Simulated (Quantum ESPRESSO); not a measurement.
**In2Te3: equation of state with PBE**

The system is In2Te3.

```
Te In
1.0
    -2.23709    6.70678    3.22436
     2.23709   -6.70678    3.22436
     2.23709    6.70678   -3.22436
Te In
3 2
Direct
  0.37098 0.02343 0.34755
  0.97318 0.97318 0.00000
  0.67588 0.02343 0.65245
  0.07875 0.24005 0.83869
  0.40136 0.24005 0.16131
```

The cell is a database's computed one.

* Program: Quantum ESPRESSO 7.5
* Task: equation of state
* Functional: PBE
* Potentials or basis: SSSP 1.3 efficiency PBE
* Cutoff: 748 eV
* Density cutoff: 5987 eV
* k mesh: 7 × 7 × 7
* Occupations: fermi-dirac, width 0.05 eV
* Spin: no spin polarisation

The equilibrium volume is 38.76 Å³/atom, the bulk modulus at fixed shape and positions is 34 GPa and the pressure derivative of the bulk modulus is 4.9.

Energy against volume, from the lowest point:
| volume (Å³/atom) | energy (meV/atom) |
| --- | --- |
| 36.380 | 17.64 |
| 37.154 | 7.72 |
| 37.928 | 1.99 |
| 38.702 | 0.00 |
| 39.476 | 1.33 |
| 40.250 | 5.61 |
| 41.024 | 12.51 |

All runs of the series together: 13 min on 2 threads of AMD EPYC 9R45 96-Core Processor (Zen 5), on a shared host.

Caveat: the cell was scaled at fixed shape and fractional positions, which overstates the stiffness of a crystal with free parameters, most of all of layers and chains. Spin-orbit coupling is left out, which matters for the levels of Te.
